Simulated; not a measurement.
## SnIr under compression and expansion

```
CELL_PARAMETERS angstrom
3.98000 0.00000 0.00000
-1.99000 3.44678 0.00000
0.00000 0.00000 5.63000
ATOMIC_POSITIONS crystal
Sn 0.33333 0.66667 0.25000
Sn 0.66667 0.33333 0.75000
Ir 0.00000 0.00000 0.00000
Ir 0.00000 0.00000 0.50000
```

The cell is COD entry 1538816, as deposited and not checked against the literature; nothing was relaxed. It differs from other determinations.

Spin–orbit coupling is left out, though it moves levels of the heavy atoms by tenths of an eV or more.

All numbers are computed: DFT, PBEsol, all-electron LAPW, scalar-relativistic; DFT, PBEsol, PAW with the program's default frozen-core files, scalar-relativistic.

For LAPW: a Γ-centred 11×11×7 k mesh, Fermi–Dirac smearing of 0.05 eV, basis error target 1 meV/atom, no spin polarisation. PAW takes a cutoff of 420 eV at this cell (files made with PBE, cores remade for this functional). The runs share mesh, smearing and spin set-up. Plane-wave (PAW) pressures include the program's estimate of the Pulay term.

The cell above is scaled evenly, with fractional coordinates and shape held.

Q: Estimate the equilibrium volume and bulk modulus that all-electron LAPW gives for this fixed shape.

A: V0 = 19.18 Å³/atom, B0 = 175 GPa, B0′ = 5.0, from a third-order Birch–Murnaghan fit to these pressures:
```json
{"V/V(cell)": "0.9400", "V (Å³/atom)": "18.150", "P, LAPW (GPa)": "11.07", "P, PAW (GPa)": "11.14", "free energy over the lowest listed, PAW (meV/atom)": "33.9"}
{"V/V(cell)": "0.9600", "V (Å³/atom)": "18.536", "P, LAPW (GPa)": "6.50", "P, PAW (GPa)": "6.56", "free energy over the lowest listed, PAW (meV/atom)": "12.7"}
{"V/V(cell)": "0.9800", "V (Å³/atom)": "18.922", "P, LAPW (GPa)": "2.44", "P, PAW (GPa)": "2.49", "free energy over the lowest listed, PAW (meV/atom)": "1.9"}
{"V/V(cell)": "0.9900", "V (Å³/atom)": "19.115", "P, LAPW (GPa)": "0.59", "P, PAW (GPa)": "0.63", "free energy over the lowest listed, PAW (meV/atom)": "0.0"}
{"V/V(cell)": "1.0000", "V (Å³/atom)": "19.308", "P, LAPW (GPa)": "-1.16", "P, PAW (GPa)": "-1.12", "free energy over the lowest listed, PAW (meV/atom)": "0.3"}
{"V/V(cell)": "1.0100", "V (Å³/atom)": "19.501", "P, LAPW (GPa)": "-2.80", "P, PAW (GPa)": "-2.76", "free energy over the lowest listed, PAW (meV/atom)": "2.6"}
{"V/V(cell)": "1.0200", "V (Å³/atom)": "19.695", "P, LAPW (GPa)": "-4.35", "P, PAW (GPa)": "-4.31", "free energy over the lowest listed, PAW (meV/atom)": "6.9"}
{"V/V(cell)": "1.0400", "V (Å³/atom)": "20.081", "P, LAPW (GPa)": "-7.18", "P, PAW (GPa)": "-7.15", "free energy over the lowest listed, PAW (meV/atom)": "20.8"}
{"V/V(cell)": "1.0600", "V (Å³/atom)": "20.467", "P, LAPW (GPa)": "-9.68", "P, PAW (GPa)": "-9.65", "free energy over the lowest listed, PAW (meV/atom)": "41.1"}
```

PAW's V0 lies 0.03 % from the all-electron value and its B0 0.1 %. With shape and internal coordinates held, B0 is an upper bound to the relaxed modulus.

Cost: 18 timed runs behind this (inputs of 4 atoms) took 5.4 s to 4.3 min of wall time each (median 50 s), on one thread of Arm Neoverse V2 or Intel Xeon 6975P-C (Granite Rapids). Launch command: `dft run input.yaml --threads 1 --pin off --max-ram 4096MiB --backend cpu --events-out ev --progress --plain --runs-dir out`. The hosts were shared with other jobs. The program was a development build.
